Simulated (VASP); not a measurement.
The system is CuCl (Nantokite).

```
Cu Cl
1.0
     0.00000    5.40570    5.40570
     5.40570    0.00000    5.40570
     5.40570    5.40570    0.00000
Cu Cl
8 8
Direct
  0.00000 0.00000 0.00000
  0.00000 0.00000 0.50000
  0.00000 0.50000 0.00000
  0.00000 0.50000 0.50000
  0.50000 0.00000 0.00000
  0.50000 0.00000 0.50000
  0.50000 0.50000 0.00000
  0.50000 0.50000 0.50000
  0.12500 0.12500 0.12500
  0.12500 0.12500 0.62500
  0.12500 0.62500 0.12500
  0.12500 0.62500 0.62500
  0.62500 0.12500 0.12500
  0.62500 0.12500 0.62500
  0.62500 0.62500 0.12500
  0.62500 0.62500 0.62500
```

* Program: VASP 6.6.1
* Task: phonon dispersion
* Functional: PBE
* Potentials or basis: VASP PAW PBE potentials, release 64 (Cu, Cl)
* Cutoff: 520 eV
* k mesh: 3 × 3 × 3
* Occupations: gaussian, width 0.03 eV
* Spin: no spin polarisation
* Long-range dipole term: yes
* Supercell matrix: [2, 0, 0, 0, 2, 0, 0, 0, 2]
* Further INCAR settings: LREAL = Auto; ALGO = Normal; EDIFF = 1e-07; IBRION = 6; POTIM = 0.015; NSW = 1

**Question.** Is this structure dynamically stable at this level, and how far does the spectrum reach?

**Answer.** Yes, as far as this q mesh shows: no mode on the path is imaginary. The highest frequency is 248 cm⁻¹.

Phonon frequencies at the corners of the path (cm⁻¹, interpolated; i marks imaginary ones):
| point | frequencies |
| --- | --- |
| Γ | 0 0 0 141 141 182 |
| X | 38 38 115 214 214 237 |
| W | 52 64 101 215 218 229 |
| K | 38 65 104 204 222 231 |
| L | 36 36 105 179 179 248 |
| U | 38 65 104 204 222 231 |

A q mesh this small can miss soft modes between its points.

Caveat: the run has no spin polarisation.

Time and hardware: the VASP run behind this took 5.7 min on 4 MPI ranks of Intel Xeon 6975P-C (Granite Rapids). The command was `mpirun -np 4 vasp_std > vasp.out`. The host was shared with other jobs.
